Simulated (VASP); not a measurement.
# Method: 12 tests in VASP, phonons at the zone centre

In 12 series on 11 materials only this choice changed; each option is compared with the first row's run of the same material. Wanted: optical modes within 2 cm⁻¹; in other series: optical modes within 5 cm⁻¹.

| Method | Runs | Within half of the tolerance | Further off | No result | Median time against the first row |
|---|---|---|---|---|---|
| finite differences with symmetry (IBRION 6, NFREE 2, POTIM 0.015) | 12 | 12 | 0 | 0 | 1 |
| one displacement (NFREE 1) | 12 | 8 | 4 | 0 | 0.62 |
| four displacements (NFREE 4) | 12 | 12 | 0 | 0 | 1.80 |
| perturbation theory (IBRION 8) | 10 | 8 | 2 | 0 | 1.51 |
| no symmetry (IBRION 5) | 10 | 10 | 0 | 0 | 3.66 |
| POTIM 0.005 | 9 | 4 | 5 | 0 | 0.89 |
| POTIM 0.04 | 9 | 9 | 0 | 0 | 1.15 |

Times are compared on one kind of processor with the same number of cores, for runs of at least five seconds.

Among the options that agree in at least nine runs of ten, no other saves much time. «POTIM 0.005» is the riskiest: 5 of its 9 runs are further off or give no result. A miss can also stem from a series' other settings, which are as loose as its accuracy allows.

Materials: BAs, BN, C, GaN, Li₂S, Mg₂Ge, NiAl, Ni₃Si, PbTe, Te, TlBr.

Cost: 12 timed runs behind this (inputs of 2 to 4 atoms) needed 2.6 to 77 min of wall time each (median 9.5 min), on 2 to 4 MPI ranks of various AMD EPYC and Intel Xeon processors. Launch command of the longest: `mpirun -np 2 vasp_std > vasp.out`. The hosts were shared, so the times are rough.
